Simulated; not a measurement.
# TaS2: stress in a strained cell, part 2 of 2

TaS2 is deformed so: zz strain of -1 %. What stress and forces result, by LAPW, PAW and all-electron datasets made for the crystal?

DFT PBEsol; a database cell (COD). «Crystal datasets» are all-electron PAW datasets made for this crystal.

## (5) Datasets made for this crystal

input.yaml

```yaml
crystal:
  lattice:
    - [3.3140007846, 0.0, 0.0]
    - [-1.6570003923, 2.8700088676, 0.0]
    - [0.0, 0.0, 11.97603]
  atoms:
    - { symbol: Ta, position: [0.0, 0.0, 0.25] }
    - { symbol: Ta, position: [0.0, 0.0, 0.75] }
    - { symbol: S, position: [0.3333333333, 0.6666666667, 0.1212] }
    - { symbol: S, position: [0.6666666667, 0.3333333333, 0.6212] }
    - { symbol: S, position: [0.3333333333, 0.6666666667, 0.3788] }
    - { symbol: S, position: [0.6666666667, 0.3333333333, 0.8788] }
kpoints:
  mp_grid: { grid: [7, 7, 2] }
scf:
  occupations: { method: fermi_dirac, width: 0.01 }
hamiltonian:
  xc: pbesol
  pseudopotentials: { kind: all_electron, datasets: crystal }
output:
  forces: true
  stress: true
  eigenvalues: true
  efg: { contact_densities: true }
```

Run with:

```bash
$ dft run input.yaml --threads 2 --pin off --max-ram 8192MiB --backend cpu --events-out ev --progress --plain --runs-dir out
```

The log of the run:

```text
hamiltonian.pseudopotentials.datasets: crystal makes datasets for this crystal and solves the spheres of its atoms anew in each pass: cutoff 420.0 eV, the density's 1680.0 eV; for an error of 0.50 meV an atom under PBE, 3.0 meV for the cell; an energy difference from a run of another recipe may be off by several times the error for the cell, under r2SCAN by more, where some 0.1 meV an atom stays at smaller errors; S in spheres of 1.080 Å, 6 of its electrons in bands; Ta in spheres of 1.376 Å, 27 of its electrons in bands
band count auto-derived: 51 (N_el = 78.0; filled up to band 39; 47 by the electrons, moments and atoms)
Ta: output.efg is read without spin–orbit coupling, which moves field gradients at and beside such atoms by some per cent and up to a factor of two; PAW files take it under magnetization.noncollinear and magnetization.spin_orbit
Engine: dft
Pseudopotentials: kind: all_electron
Pseudopotential: Ta, paw, valence charge 27, recommended cutoff 420 eV (normal), Koelling and Harmon's equation, gaussian nucleus
Pseudopotential: S, paw, valence charge 6, recommended cutoff 420 eV (normal), Koelling and Harmon's equation, gaussian nucleus
Functional definition: PBEsol
  exchange = pbesol_x
  correlation = pbesol_c
Crystal: 6 atoms, lattice volume = 113.907 Å³
Basis set: ecut = 420 eV, 2261 PW (Γ), exchange–correlation on 48×48×162 points (8 copies of the dense FFT grid, shifted against one another)
Bands: 51, of which v1, the nominal top of the filled ones, is band 39 counted from 1 (38 counted from 0)
Symmetry: 24 space group operations
Space group: P63/mmc (ITA 194), of the structure as read, at distance tolerance 4.8e-5 Å
k-points: 16 of 98
Non-local potential: Ta, projectors of the file, l = 0: 2, l = 1: 2, l = 2: 1, l = 3: 2
Non-local potential: S, projectors of the file, l = 0: 1, l = 1: 1, l = 2: 2
PAW form: soft (Blöchl's): semilocal exchange-correlation on the pseudo side does not see the compensation charge
PAW one-centre angular grid: Ta, 590 points (default); XC on its mesh's 1823 points in the sphere
PAW one-centre angular grid: S, 110 points (default); XC on its mesh's 1909 points in the sphere
Initial density: superposition of atomic densities (neutral atoms: chi_scale 0, normalization atom)
Initial wavefunctions: pseudopotential atomic-orbital guess
Functional: x = pbesol(κ = 0.804, μ = 0.12345679012345678), c = pbesol(β = 0.046)
iter 1 solved again at ethr=1.42e-2 eV; its pass at ethr=1.00e-1 eV (dr2=1.11e1 eV) is discarded
SCF iter   1: F=—  HF=-892278.347403 eV  |F-HF|=—  |Δ(HF+E_count)|=         —  Δρ=7.32e-2  dr2=1.03e1  ethr=1.42e-2  ⟨swp⟩=2.9  Hψ=4133  notcnv=0
preconditioner: auto → LDOS  [insulator: Δε(μ)=0.063 eV  Ē_g=15.939 eV  σ=0.010 eV  W_gap=0.65  n_scr=38 (ndim 8)  ℏωp=27.4 eV  f_vac=0.014  D(μ)=2.89/eV (n_scr^D=8)  ε∞_Penn≈4.0  β→1.0]
SCF iter   2: F=—  HF=-892276.310961 eV  |F-HF|=—  |Δ(HF+E_count)|=    2.04e0  Δρ=4.91e-2  dr2=2.79e0  ethr=1.32e-2  ⟨swp⟩=3.8  Hψ=2159  notcnv=0
SCF iter   3: F=—  HF=-892275.602921 eV  |F-HF|=—  |Δ(HF+E_count)|=   7.08e-1  Δρ=1.29e-2  dr2=3.16e-1  ethr=3.57e-3  ⟨swp⟩=3.3  Hψ=2097  notcnv=0  defer=2
iter 4 solved again at ethr=3.93e-5 eV; its pass at ethr=4.05e-4 eV (dr2=3.06e-2 eV) is discarded
SCF iter   4: F=—  HF=-892275.523875 eV  |F-HF|=—  |Δ(HF+E_count)|=   7.90e-2  Δρ=4.52e-3  dr2=2.99e-2  ethr=3.93e-5  ⟨swp⟩=2.9  Hψ=3776  notcnv=0  defer=7
SCF iter   5: F=—  HF=-892275.516739 eV  |F-HF|=—  |Δ(HF+E_count)|=   7.14e-3  Δρ=1.73e-3  dr2=5.09e-3  ethr=3.84e-5  ⟨swp⟩=3.3  Hψ=1681  notcnv=0  defer=6
SCF iter   6: F=—  HF=-892275.519936 eV  |F-HF|=—  |Δ(HF+E_count)|=   3.20e-3  Δρ=3.58e-4  dr2=1.78e-4  ethr=6.52e-6  ⟨swp⟩=4.1  Hψ=2089  notcnv=0  defer=7
SCF iter   7: F=—  HF=-892275.519928 eV  |F-HF|=—  |Δ(HF+E_count)|=   7.88e-6  Δρ=1.47e-4  dr2=2.74e-5  ethr=2.28e-7  ⟨swp⟩=3.3  Hψ=1820  notcnv=0  defer=5
SCF iter   8: F=—  HF=-892275.519992 eV  |F-HF|=—  |Δ(HF+E_count)|=   6.36e-5  Δρ=3.44e-5  dr2=1.00e-6  ethr=3.52e-8  ⟨swp⟩=3.3  Hψ=1533  notcnv=0  defer=4
SCF iter   9: F=—  HF=-892275.519992 eV  |F-HF|=—  |Δ(HF+E_count)|=   2.84e-8  Δρ=7.73e-6  dr2=5.29e-8  ethr=1.29e-9  ⟨swp⟩=3.2  Hψ=1702  notcnv=0  defer=4
SCF iter  10: F=-892275.519992 eV  HF=-892275.519992 eV  |F-HF|=4.66e-10  |Δ(HF+E_count)|=   5.01e-9  Δρ=1.61e-6  dr2=1.76e-9  ethr=6.78e-11  ⟨swp⟩=3.2  Hψ=1521  notcnv=0  defer=4
SCF 1 converged in 10 iterations: F = -892275.519993 eV  dr2 = 1.76e-9
  Residual-converged pass: ⟨swp⟩=3.0  Hψ=1398  notcnv=0  max |occ|·‖R‖ = 6.6e-6 eV (tolerance 6.7e-6 eV)  dr2=1.68e-9  dr2_onsite=3.25e-9  max |Δocc| = 3.0e-11
SCF converged after 10 iterations
Free energy (F): -892275.519993 eV
Harris-Foulkes:  -892275.519993 eV  (|F-HF|=4.66e-10)
Internal energy: -892275.518003 eV  (E = F + TS)
E sigma→0 (E₀):  -892275.518998 eV
Entropy (-TS):   -0.001990 eV (-0.332 meV/atom)
Past the cutoff: the bands carry plane waves up to 1.75 times it, of which those up to 1.5 times it add -0.000288 eV an atom, each by itself; the spheres take 0.000231 eV an atom off the energy for waves past 1.75 times it
By the cutoff:   a pressure is off by up to 0.006 GPa (1.2 times the spheres' own share and the shells' term, over an atom's volume, and 0.004 GPa: a bound that held against runs at twice the plane waves)
Past the cutoffs: a stress includes 0.0012 GPa for waves and charges beyond them, in addition to the slope of what the spheres take
In the spheres:  the bands' charges fall short by 1.2e-6 e at most (sound up to 1e-3)
Fermi energy:    12.299412 eV
--- Per-component energies (eV) ---
  The terms above E_closure are by the made datasets' own strengths, without shells solved beside the bands.
--- Forces (eV/Å), atoms counted from 1 ---
  atom   1  Ta    -0.00000000    -0.00000000    -0.00000000
  atom   2  Ta     0.00000000     0.00000000     0.00000000
  atom   3  S      0.00000000    -0.00000000    -0.14063284
  atom   4  S     -0.00000000     0.00000000    -0.14063284
  atom   5  S     -0.00000000    -0.00000000     0.14063284
  atom   6  S     -0.00000000     0.00000000     0.14063284
  max |Σ_I F_I| component: 9.25e-18 eV/Å
--- Stress (GPa, compression-positive) ---
       -0.996794       0.000000      -0.000000
       -0.000000      -0.996794       0.000000
       -0.000000       0.000000       1.729990
  P = ⅓ Tr σ = -0.0879 GPa (-0.879 kbar)
--- PAW observables at the nuclei: V_zz in 10²¹ V/m², potentials from the cell's mean, atoms counted from 1 ---
  atom   1  Ta V_zz =   -16.658237   η = 0.0000   by run symmetry: allowed
            electrostatic potential = -14485.653089 V   contact ρ = 8140170.007189 e/Å³
  atom   2  Ta V_zz =   -16.658237   η = 0.0000   by run symmetry: allowed
            electrostatic potential = -14485.653089 V   contact ρ = 8140170.007189 e/Å³
  atom   3  S  V_zz =    -3.799006   η = 0.0000   by run symmetry: allowed
            electrostatic potential = -1636.109492 V   contact ρ = 19720.232947 e/Å³
  atom   4  S  V_zz =    -3.799006   η = 0.0000   by run symmetry: allowed
            electrostatic potential = -1636.109492 V   contact ρ = 19720.232947 e/Å³
  atom   5  S  V_zz =    -3.799006   η = 0.0000   by run symmetry: allowed
            electrostatic potential = -1636.109492 V   contact ρ = 19720.232947 e/Å³
  atom   6  S  V_zz =    -3.799006   η = 0.0000   by run symmetry: allowed
            electrostatic potential = -1636.109492 V   contact ρ = 19720.232947 e/Å³
--- Band table (eV; the first three rows and the last of 16) ---
  k-point 0: bands = ["-55.4828", "-55.4828", "-22.0394", "-22.0393", "-21.9006", "-21.9006", "-21.9006", "-21.9006", "-7.3466", "-7.3465", "-7.3128", "-7.3128", "-7.3126", "-7.3126", "-7.3126", "-7.3126", "-7.3124", "-7.3123", "-7.2994", "-7.2994", "-7.2994", "-7.2994", "-1.9647", "-1.6730", "-0.4406", "0.1059", "6.0001", "7.2900", "9.7395", "9.7895", "9.7895", "9.8321", "9.8321", "10.9748", "10.9748", "11.0121", "11.0121", "12.2590", "12.9903", "14.1024", "15.5114", "15.5114", "15.7187", "15.7187", "15.7472", "15.7472"]
  k-point 1: bands = ["-55.4828", "-55.4828", "-22.0394", "-22.0394", "-21.9006", "-21.9006", "-21.9006", "-21.9006", "-7.3466", "-7.3466", "-7.3128", "-7.3128", "-7.3126", "-7.3126", "-7.3126", "-7.3126", "-7.3123", "-7.3123", "-7.2994", "-7.2994", "-7.2994", "-7.2994", "-1.8390", "-1.8390", "-0.1531", "-0.1531", "6.5399", "6.5399", "9.8104", "9.8104", "9.8104", "9.8104", "10.8618", "10.8618", "10.9940", "10.9940", "10.9940", "10.9940", "13.7950", "13.7950", "15.5707", "15.5707", "15.5707", "15.5707", "15.8419", "15.8419"]
  k-point 2: bands = ["-55.4799", "-55.4799", "-22.0274", "-22.0273", "-21.9637", "-21.9637", "-21.9150", "-21.9150", "-7.3426", "-7.3425", "-7.3166", "-7.3166", "-7.3147", "-7.3147", "-7.3108", "-7.3108", "-7.3092", "-7.3092", "-7.3014", "-7.3014", "-7.2998", "-7.2998", "-1.6736", "-1.3861", "-0.3331", "0.1658", "6.3474", "7.6165", "8.9922", "9.0780", "9.2709", "10.0331", "10.1017", "10.2551", "10.5196", "10.6176", "10.9213", "12.1667", "12.8151", "13.3271", "15.2372", "15.4811", "15.5668", "15.7485", "15.8067", "16.0391"]
  k-point 15: bands = ["-55.4663", "-55.4663", "-22.1667", "-22.1667", "-22.0739", "-22.0739", "-21.9697", "-21.9697", "-7.3344", "-7.3344", "-7.3232", "-7.3232", "-7.3154", "-7.3154", "-7.3077", "-7.3077", "-7.3060", "-7.3060", "-7.3049", "-7.3049", "-7.3004", "-7.3004", "0.1384", "0.1384", "0.4309", "0.4309", "7.2548", "7.2548", "7.3246", "7.3246", "8.5414", "8.5414", "8.9483", "8.9483", "9.4949", "9.4949", "10.6919", "10.6919", "12.7675", "12.7675", "15.0897", "15.0897", "16.3713", "16.3713", "17.2507", "17.2507"]
```

It took 9.8 s on 2 threads of Intel Xeon 6975P-C (Granite Rapids), shared host; peak memory 0.93 GiB.

This run gives: pressure -0.09 GPa; no gap; largest force 0.141 eV/Å; Vzz Ta1 -16.66 (η = 0.00), S3 -3.80 (η = 0.00) (10²¹ V/m²).

## (6) Side by side

Stress (GPa, compression positive):

| method | xx | yy | zz | yz | xz | xy |
| --- | --- | --- | --- | --- | --- | --- |
| LAPW | -1.00 | -1.00 | 1.73 | 0.00 | 0.00 | 0.00 |
| PAW | -1.01 | -1.01 | 1.73 | 0.00 | 0.00 | 0.00 |
| crystal datasets | -1.00 | -1.00 | 1.73 | 0.00 | 0.00 | 0.00 |

Forces (eV/Å):

| atom | LAPW x | LAPW y | LAPW z | PAW x | PAW y | PAW z | crystal datasets x | crystal datasets y | crystal datasets z |
| --- | --- | --- | --- | --- | --- | --- | --- | --- | --- |
| Ta1 | 0.000 | 0.000 | 0.000 | 0.000 | 0.000 | 0.000 | 0.000 | 0.000 | 0.000 |
| Ta2 | 0.000 | 0.000 | 0.000 | 0.000 | 0.000 | 0.000 | 0.000 | 0.000 | 0.000 |
| S3 | 0.000 | 0.000 | -0.140 | 0.000 | 0.000 | -0.141 | 0.000 | 0.000 | -0.141 |
| S4 | 0.000 | 0.000 | -0.140 | 0.000 | 0.000 | -0.141 | 0.000 | 0.000 | -0.141 |
| S5 | 0.000 | 0.000 | 0.140 | 0.000 | 0.000 | 0.141 | 0.000 | 0.000 | 0.141 |
| S6 | 0.000 | 0.000 | 0.140 | 0.000 | 0.000 | 0.141 | 0.000 | 0.000 | 0.141 |

| method | pressure (GPa) | largest force (eV/Å) | Vzz Ta1 (10²¹ V/m²) | Vzz S3 (10²¹ V/m²) | SCF cycles, all passes |
| --- | --- | --- | --- | --- | --- |
| LAPW | -0.09 | 0.140 | – | – | 9 |
| PAW | -0.10 | 0.141 | -17.24 | -3.81 | 7 |
| crystal datasets | -0.09 | 0.141 | -16.66 | -3.80 | 10 |

## (7) Results

What follows sums up all 2 parts.

| quantity | value |
| --- | --- |
| pressure | LAPW -0.09, PAW -0.10, crystal datasets -0.09 GPa |
| largest shear or deviatoric stress (LAPW) | 1.82 GPa |

**Reading.** The largest part of the stress beyond the pressure is 1.82 GPa in size, in the zz component; the atoms are carried along and not relaxed. No run of the undeformed cell stands beside it, so the pressure holds what the given cell had before the change. PAW: stress within 0.02 GPa of LAPW, forces within 1 meV/Å. Crystal datasets: stress within 0.01 GPa of LAPW, forces within 1 meV/Å. Spin-orbit coupling is left out, though the cell holds Ta; in elements this heavy it can shift bands and gaps by tenths of an eV.
